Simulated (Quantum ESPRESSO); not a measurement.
# GaP (F-43m) in Quantum ESPRESSO: notebook

Aim: see how the results for GaP move with the level of theory and the settings. Levels: PBE, WC, PBEsol. Tasks: phonons, Berry-phase polarisation, energy-loss spectrum.

All numbers are computed with Quantum ESPRESSO 7.5; they aren't measurements. Logs are shortened: lines on timing, memory, paths and dates and some standing lists are left out, and cuts for length are marked.

**1. The structure**

The structure is cubic, space group F-43m (No. 216). Conventional cell: a = 5.451 Å, b = 5.451 Å, c = 5.451 Å, α = 90.00°, β = 90.00°, γ = 90.00°. Around Ga (site symmetry -43m) lie 4 P at 2.36 Å. P (site symmetry -43m) has 4 Ga at 2.36 Å as nearest neighbours.

**2. Phonons, PBE**

Input file pw.in:

```
&CONTROL
  calculation = 'scf'
  prefix = 'pwscf'
  outdir = './tmp'
  pseudo_dir = './pseudo'
  tprnfor = .true.
  tstress = .true.
  disk_io = 'low'
/
&SYSTEM
  ibrav = 0
  A = 3.85408551
  nat = 2
  ntyp = 2
  ecutwfc = 70
  nbnd = 15
  occupations = 'smearing'
  smearing = 'fd'
  degauss = 0.00367493
/
&ELECTRONS
  conv_thr = 4d-10
  electron_maxstep = 120
  mixing_beta = 0.5
/
ATOMIC_SPECIES
Ga    69.7230 Ga_ONCV_PBE-1.2.upf
P     30.9738 P_ONCV_PBE-1.2.upf
CELL_PARAMETERS alat
   0.0000000000    0.7071067813    0.7071067813
   0.7071067813    0.0000000000    0.7071067813
   0.7071067813    0.7071067813    0.0000000000
ATOMIC_POSITIONS alat
Ga     0.0000000000    0.0000000000    0.0000000000
P      1.0606601720    1.0606601720    1.0606601720
K_POINTS automatic
6 6 6 1 1 1
```

Input file relax.in:

```
&CONTROL
  calculation = 'vc-relax'
  prefix = 'pwscf'
  outdir = './tmp'
  pseudo_dir = './pseudo'
  tprnfor = .true.
  tstress = .true.
  disk_io = 'low'
  nstep = 40
  forc_conv_thr = 0.0001
  etot_conv_thr = 1d-06
/
&SYSTEM
  ibrav = 0
  A = 3.85408551
  nat = 2
  ntyp = 2
  ecutwfc = 70
  nbnd = 15
  occupations = 'smearing'
  smearing = 'fd'
  degauss = 0.00367493
/
&ELECTRONS
  conv_thr = 4d-10
  electron_maxstep = 120
  mixing_beta = 0.5
/
&IONS
  ion_dynamics = 'bfgs'
/
&CELL
  cell_dynamics = 'bfgs'
  press = 0
  press_conv_thr = 0.2
/
ATOMIC_SPECIES
Ga    69.7230 Ga_ONCV_PBE-1.2.upf
P     30.9738 P_ONCV_PBE-1.2.upf
CELL_PARAMETERS alat
   0.0000000000    0.7071067813    0.7071067813
   0.7071067813    0.0000000000    0.7071067813
   0.7071067813    0.7071067813    0.0000000000
ATOMIC_POSITIONS alat
Ga     0.0000000000    0.0000000000    0.0000000000
P      1.0606601720    1.0606601720    1.0606601720
K_POINTS automatic
6 6 6 1 1 1
```

Input file gamma.in:

```
&CONTROL
  calculation = 'bands'
  prefix = 'pwscf'
  outdir = './tmp'
  pseudo_dir = './pseudo'
  disk_io = 'low'
  verbosity = 'high'
/
&SYSTEM
  ibrav = 0
  A = 3.88129479
  nat = 2
  ntyp = 2
  ecutwfc = 70
  nbnd = 15
  occupations = 'smearing'
  smearing = 'fd'
  degauss = 0.00367493
/
&ELECTRONS
  conv_thr = 1d-08
  electron_maxstep = 120
  mixing_beta = 0.5
  diago_full_acc = .true.
/
ATOMIC_SPECIES
Ga    69.7230 Ga_ONCV_PBE-1.2.upf
P     30.9738 P_ONCV_PBE-1.2.upf
CELL_PARAMETERS alat
   0.0000000000    0.7071067817    0.7071067817
   0.7071067817    0.0000000000    0.7071067817
   0.7071067817    0.7071067817    0.0000000000
ATOMIC_POSITIONS alat
Ga     0.0000000000    0.0000000000    0.0000000000
P      1.0606601726    1.0606601726    1.0606601726
K_POINTS crystal
1
0.0 0.0 0.0 1
```

Input file scf2.in:

```
&CONTROL
  calculation = 'scf'
  prefix = 'pwscf'
  outdir = './tmp'
  pseudo_dir = './pseudo'
  tprnfor = .true.
  tstress = .true.
  disk_io = 'low'
/
&SYSTEM
  ibrav = 0
  A = 3.88129479
  nat = 2
  ntyp = 2
  ecutwfc = 70
  nbnd = 15
  occupations = 'fixed'
/
&ELECTRONS
  conv_thr = 1d-13
  electron_maxstep = 120
  mixing_beta = 0.5
  startingpot = 'file'
/
ATOMIC_SPECIES
Ga    69.7230 Ga_ONCV_PBE-1.2.upf
P     30.9738 P_ONCV_PBE-1.2.upf
CELL_PARAMETERS alat
   0.0000000000    0.7071067817    0.7071067817
   0.7071067817    0.0000000000    0.7071067817
   0.7071067817    0.7071067817    0.0000000000
ATOMIC_POSITIONS alat
Ga     0.0000000000    0.0000000000    0.0000000000
P      1.0606601726    1.0606601726    1.0606601726
K_POINTS automatic
6 6 6 1 1 1
```

Input file ph.in:

```
phonons of GaP
&INPUTPH
  prefix = 'pwscf'
  outdir = './tmp'
  tr2_ph = 1d-16
  fildyn = 'dyn'
  niter_ph = 60
  alpha_mix(1) = 0.7
  epsil = True
/
0.0000000000 0.0000000000 0.0000000000
```

Input file dynmat.in:

```
&INPUT
  fildyn = 'dyn'
  asr = 'crystal'
  lperm = .true.
  filout = 'dynmat.disp'
  fileig = 'dynmat.eig'
/
```

Input file dynmat_lo.in:

```
&INPUT
  fildyn = 'dyn'
  asr = 'crystal'
  filout = 'dynmat_lo.disp'
  fileig = 'dynmat_lo.eig'
  q(1) = 0
  q(2) = 0
  q(3) = 1
/
```

Input file relax_v0.99.in:

```
&CONTROL
  calculation = 'relax'
  prefix = 'pwscf'
  outdir = './tmp'
  pseudo_dir = './pseudo'
  tprnfor = .true.
  tstress = .true.
  disk_io = 'low'
  nstep = 30
  forc_conv_thr = 0.0001
  etot_conv_thr = 1d-06
/
&SYSTEM
  ibrav = 0
  A = 3.86831378
  nat = 2
  ntyp = 2
  ecutwfc = 70
  nbnd = 15
  occupations = 'fixed'
/
&ELECTRONS
  conv_thr = 1d-13
  electron_maxstep = 120
  mixing_beta = 0.5
/
&IONS
  ion_dynamics = 'bfgs'
/
ATOMIC_SPECIES
Ga    69.7230 Ga_ONCV_PBE-1.2.upf
P     30.9738 P_ONCV_PBE-1.2.upf
CELL_PARAMETERS alat
   0.0000000000    0.7071067806    0.7071067806
   0.7071067806    0.0000000000    0.7071067806
   0.7071067806    0.7071067806    0.0000000000
ATOMIC_POSITIONS alat
Ga     0.0000000000    0.0000000000    0.0000000000
P      1.0606601709    1.0606601709    1.0606601709
K_POINTS automatic
6 6 6 1 1 1
```

Input file ph_v0.99.in:

```
phonons at 0.99 of the volume
&INPUTPH
  prefix = 'pwscf'
  outdir = './tmp'
  tr2_ph = 1d-16
  fildyn = 'dyn_v0.99'
  niter_ph = 60
  alpha_mix(1) = 0.7
/
0.0000000000 0.0000000000 0.0000000000
```

Input file relax_v1.01.in:

```
&CONTROL
  calculation = 'relax'
  prefix = 'pwscf'
  outdir = './tmp'
  pseudo_dir = './pseudo'
  tprnfor = .true.
  tstress = .true.
  disk_io = 'low'
  nstep = 30
  forc_conv_thr = 0.0001
  etot_conv_thr = 1d-06
/
&SYSTEM
  ibrav = 0
  A = 3.89418955
  nat = 2
  ntyp = 2
  ecutwfc = 70
  nbnd = 15
  occupations = 'fixed'
/
&ELECTRONS
  conv_thr = 1d-13
  electron_maxstep = 120
  mixing_beta = 0.5
/
&IONS
  ion_dynamics = 'bfgs'
/
ATOMIC_SPECIES
Ga    69.7230 Ga_ONCV_PBE-1.2.upf
P     30.9738 P_ONCV_PBE-1.2.upf
CELL_PARAMETERS alat
   0.0000000000    0.7071067820    0.7071067820
   0.7071067820    0.0000000000    0.7071067820
   0.7071067820    0.7071067820    0.0000000000
ATOMIC_POSITIONS alat
Ga     0.0000000000    0.0000000000    0.0000000000
P      1.0606601730    1.0606601730    1.0606601730
K_POINTS automatic
6 6 6 1 1 1
```

Input file ph_v1.01.in:

```
phonons at 1.01 of the volume
&INPUTPH
  prefix = 'pwscf'
  outdir = './tmp'
  tr2_ph = 1d-16
  fildyn = 'dyn_v1.01'
  niter_ph = 60
  alpha_mix(1) = 0.7
/
0.0000000000 0.0000000000 0.0000000000
```

Potentials or basis: SG15 PBE 1.2.

Run with:

```console
> OMP_NUM_THREADS=1 pw.x -in pw.in > pw.out
> OMP_NUM_THREADS=1 pw.x -in relax.in > relax.out
> OMP_NUM_THREADS=1 pw.x -in gamma.in > gamma.out
> OMP_NUM_THREADS=1 pw.x -in scf2.in > scf2.out
> OMP_NUM_THREADS=1 ph.x -in ph.in > ph.out
> OMP_NUM_THREADS=1 dynmat.x -in dynmat.in > dynmat.out
> OMP_NUM_THREADS=1 dynmat.x -in dynmat_lo.in > dynmat_lo.out
> OMP_NUM_THREADS=1 pw.x -in relax_v0.99.in > relax_v0.99.out
> OMP_NUM_THREADS=1 ph.x -in ph_v0.99.in > ph_v0.99.out
> OMP_NUM_THREADS=1 pw.x -in relax_v1.01.in > relax_v1.01.out
> OMP_NUM_THREADS=1 ph.x -in ph_v1.01.in > ph_v1.01.out
```

pw.out:

```text
This program is part of the open-source Quantum ESPRESSO suite
     for quantum simulation of materials; please cite
[... 9 lines left out ...]
     --------------------
     sticks:   dense  smooth     PW     G-vecs:    dense   smooth      PW
     Sum        1027    1027    313                21595    21595    3647

     Using Slab Decomposition

     bravais-lattice index     =            0
     lattice parameter (alat)  =       7.2832  a.u.
     unit-cell volume          =     273.1780 (a.u.)^3
     number of atoms/cell      =            2
     number of atomic types    =            2
     number of electrons       =        18.00
     number of Kohn-Sham states=           15
     kinetic-energy cutoff     =      70.0000  Ry
     charge density cutoff     =     280.0000  Ry
     scf convergence threshold =      4.0E-10
     mixing beta               =       0.5000
     number of iterations used =            8  plain     mixing
     Exchange-correlation= PBE
                           (   1   4   3   4   0   0   0)

     celldm(1)=   7.283166  celldm(2)=   0.000000  celldm(3)=   0.000000
     celldm(4)=   0.000000  celldm(5)=   0.000000  celldm(6)=   0.000000

     crystal axes: (cart. coord. in units of alat)
               a(1) = (   0.000000   0.707107   0.707107 )
               a(2) = (   0.707107   0.000000   0.707107 )
               a(3) = (   0.707107   0.707107   0.000000 )

     reciprocal axes: (cart. coord. in units 2 pi/alat)
               b(1) = ( -0.707107  0.707107  0.707107 )
               b(2) = (  0.707107 -0.707107  0.707107 )
               b(3) = (  0.707107  0.707107 -0.707107 )

     PseudoPot. # 1 for Ga read from file:
     Ga_ONCV_PBE-1.2.upf
     Pseudo is Norm-conserving, Zval = 13.0
     Generated using ONCVPSP code by D. R. Hamann
     Using radial grid of  602 points,  6 beta functions with:
                l(1) =   0
                l(2) =   0
                l(3) =   1
                l(4) =   1
                l(5) =   2
                l(6) =   2

     PseudoPot. # 2 for P  read from file:
     P_ONCV_PBE-1.2.upf
     Pseudo is Norm-conserving, Zval =  5.0
     Generated using ONCVPSP code by D. R. Hamann
     Using radial grid of  602 points,  4 beta functions with:
                l(1) =   0
                l(2) =   0
                l(3) =   1
                l(4) =   1

     atomic species   valence    mass     pseudopotential
     Ga               13.00    69.72300     Ga( 1.00)
     P                 5.00    30.97380     P ( 1.00)

     24 Sym. Ops. (no inversion) found

   Cartesian axes

     site n.     atom                  positions (alat units)
         1        Ga     tau(   1) = (   0.0000000   0.0000000   0.0000000  )
         2        P      tau(   2) = (   1.0606602   1.0606602   1.0606602  )

     number of k points=    28  Fermi-Dirac smearing, width (Ry)=  0.0037
                       cart. coord. in units 2pi/alat
        k(    1) = (   0.0589256   0.0589256   0.0589256), wk =   0.0185185
        k(    2) = (   0.1767767   0.1767767  -0.0589256), wk =   0.0555556
        k(    3) = (   0.2946278   0.2946278  -0.1767767), wk =   0.0555556
        k(    4) = (  -0.2946278  -0.2946278   0.4124790), wk =   0.0555556
        k(    5) = (  -0.1767767  -0.1767767   0.2946278), wk =   0.0555556
        k(    6) = (  -0.0589256  -0.0589256   0.1767767), wk =   0.0555556
[... 20 lines left out ...]
        k(   27) = (   0.2946278   0.2946278   0.2946278), wk =   0.0185185
        k(   28) = (  -0.2946278  -0.2946278   0.8838835), wk =   0.0555556

     Dense  grid:    21595 G-vectors     FFT dimensions: (  40,  40,  40)

     Initial potential from superposition of free atoms

     starting charge      17.9017, renormalised to      18.0000
     Starting wfcs are random

     Self-consistent Calculation

     iteration #  1     ecut=    70.00 Ry     beta= 0.50
     Davidson diagonalization with overlap
     ethr =  1.00E-02,  avg # of iterations = 11.8

     Threshold (ethr) on eigenvalues was too large:
     Diagonalizing with lowered threshold

     Davidson diagonalization with overlap
     ethr =  5.64E-04,  avg # of iterations =  2.5

     total energy              =    -144.52751289 Ry
     estimated scf accuracy    <       0.09521202 Ry
[... 50 lines left out ...]
     iteration #  9     ecut=    70.00 Ry     beta= 0.50
     Davidson diagonalization with overlap
     ethr =  3.81E-12,  avg # of iterations =  2.9

     End of self-consistent calculation

          k = 0.0589 0.0589 0.0589 (  2716 PWs)   bands (ev):

    -6.8817  -6.8731  -6.8731  -6.7749  -6.7749  -4.7370   6.7631   7.5535
     7.5535   9.9800  11.7323  11.7323  11.7612  16.9275  17.0651

          k = 0.1768 0.1768-0.0589 (  2708 PWs)   bands (ev):

    -6.9098  -6.8646  -6.8611  -6.7772  -6.7722  -4.2709   4.6903   6.4980
     7.3456  10.4535  12.1065  12.1845  13.3255  15.9457  17.0406

          k = 0.2946 0.2946-0.1768 (  2701 PWs)   bands (ev):

    -6.9457  -6.8515  -6.8511  -6.7732  -6.7691  -3.2737   2.1021   5.9855
     6.7524  10.0176  12.4944  12.5399  15.2632  16.8907  17.7750

          k =-0.2946-0.2946 0.4125 (  2708 PWs)   bands (ev):
[... 16 lines left out ...]
    -6.9280  -6.8530  -6.8519  -6.7851  -6.7670  -4.0422   4.4170   6.3114
     6.3377  10.3889  11.6084  13.4940  13.6342  15.5264  17.9676

          k = 0.4125 0.1768-0.0589 (  2715 PWs)   bands (ev):

    -6.9543  -6.8430  -6.8372  -6.7889  -6.7635  -3.2168   2.7007   5.0845
     5.9518  10.6592  11.9008  13.2582  14.7329  17.0426  19.4010

          k =-0.1768-0.4125 0.5303 (  2698 PWs)   bands (ev):
[... 6 lines left out ...]
    -6.9548  -6.8461  -6.8379  -6.7809  -6.7683  -2.8882   2.1082   4.4697
     6.1884  11.1646  12.3261  13.4111  14.6426  16.6072  18.9158

          k = 0.0589-0.1768 0.2946 (  2697 PWs)   bands (ev):

    -6.9310  -6.8548  -6.8516  -6.7813  -6.7682  -3.8307   3.6705   5.7631
     6.7907  10.8297  11.8106  13.2303  13.5285  15.9669  18.0069

          k = 0.5303 0.0589 0.0589 (  2710 PWs)   bands (ev):
[... 6 lines left out ...]
    -6.9822  -6.8243  -6.8154  -6.7990  -6.7589  -1.9267   1.1310   4.2399
     4.9395  10.1111  11.1444  15.5447  16.7416  18.2050  19.7794

          k = 0.0589-0.4125 0.5303 (  2701 PWs)   bands (ev):

    -6.9688  -6.8387  -6.8239  -6.7856  -6.7675  -2.1022   1.3001   3.7803
     5.4732  10.6685  13.2617  14.2000  15.5504  16.3843  18.3350

          k = 0.1768-0.2946 0.4125 (  2701 PWs)   bands (ev):

    -6.9560  -6.8479  -6.8427  -6.7762  -6.7669  -2.8121   1.5425   5.3019
     6.2591  10.5536  12.0611  13.2886  15.2003  17.5921  18.6843

          k =-0.6482 0.0589 0.0589 (  2706 PWs)   bands (ev):

    -6.9896  -6.8150  -6.8120  -6.8065  -6.7547  -1.9724   1.0833   4.7346
     5.0621   9.4479   9.9796  17.3010  17.5166  18.8802  19.7589

          k =-0.5303 0.1768-0.0589 (  2702 PWs)   bands (ev):

    -6.9724  -6.8316  -6.8231  -6.7955  -6.7602  -2.5094   1.8015   4.5489
     5.2799  10.3112  11.4620  14.2379  16.1444  18.0360  20.1106

          k =-0.4125 0.0589 0.0589 (  2700 PWs)   bands (ev):

    -6.9562  -6.8367  -6.8353  -6.7943  -6.7615  -3.3968   3.1623   5.5523
     5.7292   9.8819  11.2043  14.4941  14.9261  16.6729  18.7605

          k = 0.1768 0.1768 0.1768 (  2695 PWs)   bands (ev):
[... 31 lines left out ...]
    -6.9738  -6.8358  -6.8168  -6.7907  -6.7651  -1.8792   1.1792   3.9336
     4.6883  11.4621  12.5541  13.7359  15.0830  18.0177  19.9978

          k =-0.7660 0.1768 0.1768 (  2686 PWs)   bands (ev):

    -6.9762  -6.8299  -6.8198  -6.7933  -6.7622  -1.9739   1.1759   3.8152
     5.4376   9.8907  12.4928  15.5181  15.7050  17.3857  18.2943

          k = 0.2946 0.2946 0.2946 (  2719 PWs)   bands (ev):
[... 6 lines left out ...]
    -6.9601  -6.8458  -6.8402  -6.7744  -6.7690  -2.5460   1.2349   4.9029
     6.2084  10.4783  12.4040  13.3242  15.8395  17.7537  18.0015

     the Fermi energy is     8.4677 ev

!    total energy              =    -144.54800815 Ry
     estimated scf accuracy    <          3.8E-11 Ry
     smearing contrib. (-TS)   =      -0.00000000 Ry
     internal energy E=F+TS    =    -144.54800815 Ry

     The total energy is F=E-TS. E is the sum of the following terms:
     one-electron contribution =     -77.55221199 Ry
     hartree contribution      =      50.94386681 Ry
     xc contribution           =     -21.46203908 Ry
     ewald contribution        =     -96.47762389 Ry

     convergence has been achieved in   9 iterations

     Forces acting on atoms (cartesian axes, Ry/au):

     atom    1 type  1   force =     0.00000000    0.00000000    0.00000000
     atom    2 type  2   force =     0.00000000    0.00000000    0.00000000

     Total force =     0.000000     Total SCF correction =     0.000000

     Computing stress (Cartesian axis) and pressure

          total   stress  (Ry/bohr**3)                   (kbar)     P=       16.57
   0.00011266  -0.00000000  -0.00000000           16.57       -0.00       -0.00
  -0.00000000   0.00011266   0.00000000           -0.00       16.57        0.00
  -0.00000000   0.00000000   0.00011266           -0.00        0.00       16.57

=------------------------------------------------------------------------------=
   JOB DONE.
=------------------------------------------------------------------------------=
```

Wall time 14 min (1 thread of Arm Neoverse V2, shared host); peak memory 0.07 GiB.

What came out:

```yaml
Free_energy: -1966.6853 eV
Electronic_dielectric_tensor_diagonal: 10.68
Born_charges_mean_of_the_diagonal: Ga +2.18; P -2.19 e
Highest_phonon_frequency_at_Γ_LO-TO_splitting_left_out: 351 cm⁻¹
Static_dielectric_tensor_diagonal: 12.81
```

Phonon frequencies in cm⁻¹ (negative: imaginary):
```
              q point           frequencies
(0.000, 0.000, 0.000)  39 39 39 351 351 351
```

Electronic dielectric tensor:
```
10.68  0.00  0.00
 0.00 10.68  0.00
 0.00  0.00 10.68
```

Born effective charge tensors (e):
atom 1, Ga
```
2.18 0.00 0.00
0.00 2.18 0.00
0.00 0.00 2.18
```
atom 2, P
```
-2.19  0.00  0.00
 0.00 -2.19  0.00
 0.00  0.00 -2.19
```

Mode Grüneisen parameters of phonons at Γ, in order of frequency: n/a, n/a, n/a, 1.18, 1.18, 1.18

Optical modes at Γ, degenerate ones joined, polar ones without the macroscopic field:
```csv
cm⁻¹,components,symmetry,active in,"IR intensity, summed ((D/Å)²/amu)"
352,3,T2,IR and Raman,15.38
```

Zone-centre frequencies without and with the macroscopic field along z (cm⁻¹):
|  | optical modes in rising order |
| --- | --- |
| without | 352 352 352 |
| with the field | 352 352 386 |

Static dielectric tensor, electrons and zone-centre modes:
```
12.81  0.00  0.00
 0.00 12.81  0.00
 0.00  0.00 12.81
```

Caveat: the cutoff is too short for stress, so the log's stress isn't used; before the sum rule the acoustic modes lie tens of cm⁻¹ from zero, a sign that the density grid also shifts the optical modes.

[end of part 1 of 2]
